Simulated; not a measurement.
**SrMn2As2**

The computed numbers are results of PBE, scalar-relativistic (collinear spin) in a plane-wave PAW code at 420 eV, 8×8×4 k-mesh, Gaussian smearing of 0.05 eV; PAW files: the program's generated set soft_2.

```xyz
5
Lattice="4.2243 0.0000 0.0000 -2.1121 3.6583 0.0000 0.0000 0.0000 7.2721" Properties=species:S:1:pos:R:3 pbc="T T T"
As    2.1121    1.2194    5.2661
As    0.0000    2.4389    2.0060
Mn    2.1121    1.2194    2.8276
Mn    0.0000    2.4389    4.4445
Sr    0.0000    0.0000    0.0000
```

The chain of runs began from a structure of the Materials Project database, expanded in volume; all values here are this work's own. Such entries can be computed or ordered models and not known phases.

Magnetic state: antiferromagnetic, site spin moments Mn 3.55, -3.55 μB.

Which orbitals carry the states at the Fermi level, and how many states are there?

Within 0.1 eV of it: Mn 3d 80 %, As 4p 17 % (shares among the projected shells, which hold 78 % of the states there). The Fermi level sits on a steep edge: the density of states is 0.6, 0.5 and 1.5 states/eV per cell at −0.1, 0 and +0.1 eV.

Density of states (tetrahedra, averaged over 0.3 eV; states/eV per cell of 5 atoms; energy in eV from the Fermi level; projections on Löwdin-orthogonalised atomic orbitals, summed over sites):

| E | total | As 4p | Mn 3d up | Mn 3d down | Mn 4s | Sr 5s |
| --- | --- | --- | --- | --- | --- | --- |
| -5.20 | 0.0 | 0.0 | 0.0 | 0.0 | 0.0 | 0.0 |
| -4.90 | 1.4 | 0.8 | 0.1 | 0.1 | 0.2 | 0.1 |
| -4.60 | 6.5 | 3.8 | 0.6 | 0.6 | 1.0 | 0.2 |
| -4.30 | 4.3 | 2.2 | 0.6 | 0.6 | 0.5 | 0.1 |
| -4.00 | 1.2 | 0.5 | 0.3 | 0.3 | 0.0 | 0.0 |
| -3.70 | 6.4 | 2.6 | 1.7 | 1.7 | 0.1 | 0.1 |
| -3.40 | 7.9 | 3.0 | 2.2 | 2.2 | 0.1 | 0.1 |
| -3.10 | 9.4 | 3.4 | 2.8 | 2.8 | 0.1 | 0.0 |
| -2.80 | 3.7 | 1.3 | 1.1 | 1.1 | 0.1 | 0.0 |
| -2.50 | 3.9 | 1.2 | 1.2 | 1.2 | 0.1 | 0.0 |
| -2.20 | 7.5 | 2.6 | 2.2 | 2.2 | 0.1 | 0.1 |
| -1.90 | 5.4 | 2.3 | 1.4 | 1.4 | 0.0 | 0.0 |
| -1.60 | 3.6 | 1.3 | 1.0 | 1.0 | 0.0 | 0.0 |
| -1.30 | 6.0 | 2.1 | 1.6 | 1.6 | 0.0 | 0.1 |
| -1.00 | 3.0 | 1.1 | 0.8 | 0.8 | 0.0 | 0.0 |
| -0.70 | 1.4 | 0.6 | 0.4 | 0.4 | 0.0 | 0.0 |
| -0.40 | 1.0 | 0.4 | 0.3 | 0.3 | 0.0 | 0.0 |
| -0.10 | 0.7 | 0.2 | 0.2 | 0.2 | 0.0 | 0.0 |
| 0.20 | 2.7 | 0.1 | 0.9 | 0.9 | 0.1 | 0.0 |
| 0.50 | 3.9 | 0.2 | 1.5 | 1.5 | 0.1 | 0.0 |
| 0.80 | 5.5 | 0.4 | 2.1 | 2.1 | 0.1 | 0.1 |
| 1.10 | 9.4 | 1.0 | 3.6 | 3.6 | 0.1 | 0.1 |
| 1.40 | 3.4 | 0.4 | 1.2 | 1.2 | 0.1 | 0.1 |
| 1.70 | 4.6 | 0.8 | 1.6 | 1.6 | 0.0 | 0.1 |
| 2.00 | 3.3 | 0.7 | 1.0 | 1.0 | 0.1 | 0.1 |
| 2.30 | 0.9 | 0.2 | 0.2 | 0.2 | 0.0 | 0.0 |
| 2.60 | 2.4 | 0.3 | 0.3 | 0.3 | 0.2 | 0.2 |
| 2.90 | 3.2 | 0.3 | 0.3 | 0.3 | 0.3 | 0.2 |
| 3.20 | 3.5 | 0.3 | 0.3 | 0.3 | 0.4 | 0.3 |
| 3.50 | 3.5 | 0.3 | 0.2 | 0.2 | 0.4 | 0.2 |
| 3.80 | 3.5 | 0.3 | 0.1 | 0.1 | 0.5 | 0.2 |
| 4.10 | 3.6 | 0.3 | 0.1 | 0.1 | 0.5 | 0.2 |
| 4.40 | 5.1 | 0.3 | 0.1 | 0.1 | 0.7 | 0.3 |
| 4.70 | 5.1 | 0.3 | 0.1 | 0.1 | 0.6 | 0.3 |
| 5.00 | 4.5 | 0.3 | 0.1 | 0.1 | 0.4 | 0.3 |
| 5.30 | 4.3 | 0.2 | 0.1 | 0.1 | 0.3 | 0.2 |
| 5.60 | 4.4 | 0.2 | 0.0 | 0.0 | 0.3 | 0.1 |
| 5.90 | 3.4 | 0.2 | 0.0 | 0.0 | 0.4 | 0.1 |

The run wasn't fully tested for a lower electronic state. Site moments are of spin, integrated over atomic spheres.

Timing: the run behind this (5 atoms in its input, 3 SCF iterations) took 85 s (wall time) on 4 threads of Arm Neoverse V2, with a peak memory of 1.2 GiB. Launch command: `dft run input.yaml --threads 4 --pin off --max-ram 7168MiB --backend cpu --events-out ev --progress --plain --runs-dir out`. The host was shared, and the program was a development build.
